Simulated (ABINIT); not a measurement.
# SnS2 (Berndtite-2T) (P-3m1) in ABINIT: single point with PBE

Aim: the single point of SnS2 (Berndtite-2T) with PBE.

Everything below comes from runs of ABINIT 10.8.3 (patched build). Logs are shortened: lines on timing, memory, paths and dates and some standing lists are left out, and cuts for length are marked. The log counts tension as positive stress, the text compression.

**1. Starting point**

It takes space group P-3m1 (No. 164, trigonal). The conventional cell has a = 3.639 Å, b = 3.639 Å, c = 5.868 Å, α = 90.00°, β = 90.00°, γ = 120.00°. Sn (site symmetry -3m) is surrounded by 6 S at 2.56 Å. S (site symmetry 3m) has 3 Sn at 2.56 Å as nearest neighbours.

**2. Single point, PBE**

run.abi reads:

```
pp_dirpath "./"
pseudos "Sn.upf, S.upf"

acell 3.639 3.639 5.868 Angstrom
rprim
     1.0000000000     0.0000000000     0.0000000000
    -0.5000000000     0.8660254038     0.0000000000
     0.0000000000     0.0000000000     1.0000000000
ntypat 2
znucl 50 16
natom 3
typat 1 2 2
xred
     0.0000000000     0.0000000000     0.0000000000
     0.6666666667     0.3333333333     0.7500000000
     0.3333333333     0.6666666667     0.2500000000

ecut 35.0

kptopt 1
ngkpt 6 6 4
nshiftk 1
shiftk 0.0 0.0 0.0

ixc 11

nband 17
occopt 3
tsmear 0.00183747

nstep 100
tolvrs 1.0e-10

iomode 3
prtwf 0
prtden 0
prteig 0
prtebands 0
prtvol 2
```

Potentials or basis: PseudoDojo NC SR PBE v0.4.1 standard.

Run with:

```bash
$ mpirun --bind-to none -np 4 abinit run.abi > log 2>&1
```

run.abo:

```text
.Version 10.8.3 of ABINIT
 Symmetries : space group P-3 m 1 (#164); Bravais hP (primitive hexag.)
================================================================================
 Values of the parameters that define the memory need of the present run
     intxc =       0    ionmov =       0      iscf =       7    lmnmax =       6
     lnmax =       6     mgfft =      60  mpssoang =       3    mqgrid =    3001
     natom =       3  nloc_mem =       1    nspden =       1   nspinor =       1
    nsppol =       1      nsym =      12    n1xccc =    2501    ntypat =       2
    occopt =       3   xclevel =       2
       mpw =        4510          nfft =       96000          nkpt =          24
================================================================================
================================================================================

--------------------------------------------------------------------------------
------------- Echo of variables that govern the present computation ------------
--------------------------------------------------------------------------------
 -outvars: echo values of preprocessed input variables --------
            acell      6.8767133722E+00  6.8767133722E+00  1.1088912907E+01 Bohr
              amu      1.18710000E+02  3.20660000E+01
             ecut      3.50000000E+01 Hartree
              ixc          11
         kptrlatt        6    0    0      0    6    0      0    0    4
          kptrlen      4.12602802E+01
            natom           3
            nband          17
            ngfft          40      40      60
             nkpt          24
            nstep         100
             nsym          12
           ntypat           2
           occopt           3
           prtden           0
        prtebands           0
           prteig           0
           prtvol           2
            prtwf           0
            rprim      1.0000000000E+00  0.0000000000E+00  0.0000000000E+00
                      -5.0000000000E-01  8.6602540380E-01  0.0000000000E+00
                       0.0000000000E+00  0.0000000000E+00  1.0000000000E+00
          spgroup         164
           tolvrs      1.00000000E-10
           tsmear      1.83747000E-03 Hartree
            typat      1  2  2
           xangst      0.0000000000E+00  0.0000000000E+00  0.0000000000E+00
                       1.8195000000E+00  1.0504888148E+00  4.4010000000E+00
                      -3.0233691574E-16  2.1009776296E+00  1.4670000000E+00
            xcart      0.0000000000E+00  0.0000000000E+00  0.0000000000E+00
                       3.4383566861E+00  1.9851361583E+00  8.3166846801E+00
                      -5.7133396851E-16  3.9702723166E+00  2.7722282267E+00
             xred      0.0000000000E+00  0.0000000000E+00  0.0000000000E+00
                       6.6666666667E-01  3.3333333333E-01  7.5000000000E-01
                       3.3333333333E-01  6.6666666667E-01  2.5000000000E-01
            znucl       50.00000   16.00000

================================================================================

 chkinp: Checking input parameters for consistency.

================================================================================
== DATASET  1 ==================================================================

--- !DatasetInfo
iteration_state: {dtset: 1, }
dimensions: {natom: 3, nkpt: 24, mband: 17, nsppol: 1, nspinor: 1, nspden: 1, mpw: 4510, }
cutoff_energies: {ecut:  35.0, pawecutdg:  -1.0, }
electrons: {nelect:   2.60000000E+01, charge:   0.00000000E+00, occopt:   3.00000000E+00, tsmear:   1.83747000E-03, }
meta: {optdriver: 0, ionmov: 0, optcell: 0, iscf: 7, paral_kgb: 0, }
...

 Exchange-correlation functional for the present dataset will be:
  GGA: Perdew-Burke-Ernzerhof functional - ixc=11
  J.P.Perdew, K.Burke, M.Ernzerhof, PRL 77, 3865 (1996)

 Real(R)+Recip(G) space primitive vectors, cartesian coordinates (Bohr,Bohr^-1):
 R(1)=  6.8767134  0.0000000  0.0000000  G(1)=  0.1454183  0.0839573  0.0000000
 R(2)= -3.4383567  5.9554085  0.0000000  G(2)=  0.0000000  0.1679146  0.0000000
[... 101 lines left out ...]
  1.24E-16 5.04E-17 1.46E-17 1.13E-17 4.50E-19 3.59E-16 5.93E-16 1.06E-16
  1.66E-16 3.73E-16 5.62E-17 5.12E-16 3.11E-17 6.71E-16 3.13E-15 5.18E-13
  9.59E-10
   0.1667  0.1667  0.0000    1  8.45828E-08 kpt; spin; max resid(k); each band:
[... 64 lines left out ...]
  1.28E-16 6.37E-17 1.39E-17 9.97E-18 4.31E-19 4.98E-16 5.31E-16 1.31E-16
  1.84E-16 4.78E-17 3.42E-16 5.68E-16 2.41E-17 2.17E-16 5.10E-14 9.22E-11
  8.74E-07
   0.1667  0.1667  0.5000    1  1.12932E-08 kpt; spin; max resid(k); each band:
  8.05E-17 3.10E-17 2.14E-17 1.82E-17 1.20E-17 6.29E-16 5.12E-16 1.46E-16
  3.93E-16 2.46E-16 2.84E-16 3.06E-16 2.00E-16 5.98E-16 4.15E-13 1.13E-08
  1.16E-09
   0.3333  0.1667  0.5000    1  4.39735E-10 kpt; spin; max resid(k); each band:
  9.50E-17 2.88E-17 2.67E-17 1.30E-17 7.18E-18 5.00E-16 4.56E-16 1.17E-16
  2.68E-16 2.45E-16 2.37E-16 2.92E-16 4.44E-16 7.41E-16 2.08E-14 1.55E-10
  4.40E-10
   0.3333  0.3333  0.5000    1  2.12179E-11 kpt; spin; max resid(k); each band:
  6.21E-17 6.21E-17 1.92E-17 1.96E-17 1.12E-17 3.99E-16 4.00E-16 6.55E-17
  2.29E-16 2.34E-16 1.15E-16 4.30E-16 4.46E-16 1.22E-16 7.13E-15 6.66E-15
  2.12E-11
 reduced coordinates (array xred) for    3 atoms
       0.000000000000      0.000000000000      0.000000000000
       0.666666666667      0.333333333333      0.750000000000
       0.333333333333      0.666666666667      0.250000000000
 rms dE/dt=  2.8616E-02; max dE/dt=  6.0704E-02; dE/dt below (all hartree)
    1       0.000000000000      0.000000000000      0.000000000000
    2       0.000000000000     -0.000000000000      0.060704277679
    3       0.000000000000     -0.000000000000     -0.060704277679

 cartesian coordinates (angstrom) at end:
    1      0.00000000000000     0.00000000000000     0.00000000000000
    2      1.81950000000000     1.05048881480940     4.40100000000000
    3     -0.00000000000000     2.10097762961880     1.46700000000000

 cartesian forces (hartree/bohr) at end:
    1      0.00000000000000    -0.00000000000000    -0.00000000000000
    2     -0.00000000000000    -0.00000000000000    -0.00547432180132
    3     -0.00000000000000     0.00000000000000     0.00547432180132
 frms,max,avg= 2.5806200E-03 5.4743218E-03   0.000E+00  0.000E+00  0.000E+00 h/b

 cartesian forces (eV/Angstrom) at end:
    1      0.00000000000000    -0.00000000000000    -0.00000000000000
    2     -0.00000000000000    -0.00000000000000    -0.28150094524575
    3     -0.00000000000000     0.00000000000000     0.28150094524575
 frms,max,avg= 1.3270082E-01 2.8150095E-01   0.000E+00  0.000E+00  0.000E+00 e/A
 length scales=  6.876713372178  6.876713372178 11.088912906827 bohr
              =  3.639000000000  3.639000000000  5.868000000000 angstroms
 Fermi (or HOMO) energy (hartree) =   0.16472   Average Vxc (hartree)=  -0.36085
 Eigenvalues (hartree) for nkpt=  24  k points:
 kpt#   1, nband= 17, wtk=  0.00694, kpt=  0.0000  0.0000  0.0000 (reduced coord)
  -0.63331   -0.63331   -0.63168   -0.63066   -0.63066   -0.37199   -0.29508   -0.07023
   0.11445    0.11445    0.12417    0.12417    0.13862    0.21037    0.27294    0.33795
   0.33795
      occupation numbers for kpt#   1
   2.00000    2.00000    2.00000    2.00000    2.00000    2.00000    2.00000    2.00000
   2.00000    2.00000    2.00000    2.00000    2.00000    0.00000    0.00000    0.00000
   0.00000
 kpt#   2, nband= 17, wtk=  0.04167, kpt=  0.1667  0.0000  0.0000 (reduced coord)
  -0.63393   -0.63270   -0.63129   -0.63099   -0.63063   -0.36053   -0.28741   -0.06808
   0.04487    0.08583    0.08645    0.13321    0.13685    0.24498    0.30301    0.34084
   0.35567
      occupation numbers for kpt#   2
   2.00000    2.00000    2.00000    2.00000    2.00000    2.00000    2.00000    2.00000
   2.00000    2.00000    2.00000    2.00000    2.00000    0.00000    0.00000    0.00000
   0.00000
 kpt#   3, nband= 17, wtk=  0.04167, kpt=  0.3333  0.0000  0.0000 (reduced coord)
[... 160 lines left out ...]
  -0.63539   -0.63258   -0.63171   -0.63021   -0.62949   -0.29992   -0.27551   -0.11343
  -0.02663    0.01505    0.04618    0.11462    0.12107    0.22879    0.33138    0.35983
   0.37258
      occupation numbers for kpt#  23
   2.00000    2.00000    2.00000    2.00000    2.00000    2.00000    2.00000    2.00000
   2.00000    2.00000    2.00000    2.00000    2.00000    0.00000    0.00000    0.00000
   0.00000
 kpt#  24, nband= 17, wtk=  0.01389, kpt=  0.3333  0.3333  0.5000 (reduced coord)
  -0.63407   -0.63407   -0.63077   -0.63077   -0.62970   -0.27868   -0.27868   -0.12442
  -0.01309   -0.01309    0.00500    0.12510    0.12510    0.25112    0.33562    0.33562
   0.39881
      occupation numbers for kpt#  24
   2.00000    2.00000    2.00000    2.00000    2.00000    2.00000    2.00000    2.00000
   2.00000    2.00000    2.00000    2.00000    2.00000    0.00000    0.00000    0.00000
   0.00000
 Total charge density [el/Bohr^3]
)     Maximum=    1.2631E+00  at reduced coord.    0.9500    0.8750    0.9833
)Next maximum=    1.2631E+00  at reduced coord.    0.9250    0.8750    0.9833
)     Minimum=    1.3071E-04  at reduced coord.    0.0000    0.0000    0.0000
)Next minimum=    1.3330E-03  at reduced coord.    0.0000    0.0000    0.5000
   Integrated=    2.6000E+01

--- !EnergyTerms
iteration_state     : {dtset: 1, }
comment             : Components of total free energy in Hartree
kinetic             :  5.51096423501042E+01
hartree             :  2.82575113437216E+01
xc                  : -2.84567089274093E+01
Ewald energy        : -5.87863436534531E+01
psp_core            :  2.90196295830107E+00
local_psp           : -8.03576094026955E+01
non_local_psp       : -1.95868369441651E+01
internal            : -1.00918382275596E+02
'-kT*entropy'       : -2.45623794759218E-09
total_energy        : -1.00918382278052E+02
total_energy_eV     : -2.74612907948765E+03
band_energy         : -7.04476591007951E+00
...

 Cartesian components of stress tensor (hartree/bohr^3)
  sigma(1 1)= -1.60739871E-04  sigma(3 2)=  0.00000000E+00
  sigma(2 2)= -1.60739871E-04  sigma(3 1)=  0.00000000E+00
  sigma(3 3)= -1.43035086E-04  sigma(2 1)=  0.00000000E+00

-Cartesian components of stress tensor (GPa)         [Pressure=  4.5555E+00 GPa]
- sigma(1 1)= -4.72913027E+00  sigma(3 2)=  0.00000000E+00
- sigma(2 2)= -4.72913027E+00  sigma(3 1)=  0.00000000E+00
- sigma(3 3)= -4.20823752E+00  sigma(2 1)=  0.00000000E+00

== END DATASET(S) ==============================================================
================================================================================

 -outvars: echo values of variables after computation  --------
            acell      6.8767133722E+00  6.8767133722E+00  1.1088912907E+01 Bohr
           etotal     -1.0091838228E+02
            fcart      1.5662396133E-28 -2.7128065870E-28 -0.0000000000E+00
                      -2.2420775429E-44 -1.8085377246E-28 -5.4743218013E-03
                      -1.5662396133E-28  4.5213443116E-28  5.4743218013E-03
            rprim      1.0000000000E+00  0.0000000000E+00  0.0000000000E+00
                      -5.0000000000E-01  8.6602540380E-01  0.0000000000E+00
                       0.0000000000E+00  0.0000000000E+00  1.0000000000E+00
           strten     -1.6073987062E-04 -1.6073987084E-04 -1.4303508592E-04
                       0.0000000000E+00  0.0000000000E+00  0.0000000000E+00
           xangst      0.0000000000E+00  0.0000000000E+00  0.0000000000E+00
                       1.8195000000E+00  1.0504888148E+00  4.4010000000E+00
                      -3.0233691574E-16  2.1009776296E+00  1.4670000000E+00
             xred      0.0000000000E+00  0.0000000000E+00  0.0000000000E+00
                       6.6666666667E-01  3.3333333333E-01  7.5000000000E-01
                       3.3333333333E-01  6.6666666667E-01  2.5000000000E-01
 Calculation completed.
```

Run time: 17 s. Hardware: 4 MPI ranks of Arm Neoverse V2, shared host; peak memory 0.32 GiB.

Results:

```
Free energy                                           : -2746.1291 eV
Pressure                                              : 4.6 GPa
Largest force                                         : 0.282 eV/Å
Band gap on the k mesh                                : 1.45 eV, indirect (least direct gap 1.94 eV)
Valence electrons inside the program's atomic spheres : Sn 10.48; S 3.89
```

Forces on the atoms (eV/Å):
```
Sn   0.000  0.000  0.000
S    0.000  0.000 -0.282
S    0.000  0.000  0.282
```

Stress tensor (GPa, compression positive):
```
4.73 0.00 0.00
0.00 4.73 0.00
0.00 0.00 4.21
```

Caveat: spin-orbit coupling is left out, which moves the levels of the heavy elements; this functional lacks dispersion, which binds the layers, so the pressure and a relaxed spacing across them are unreliable. A k mesh can miss the band edges.
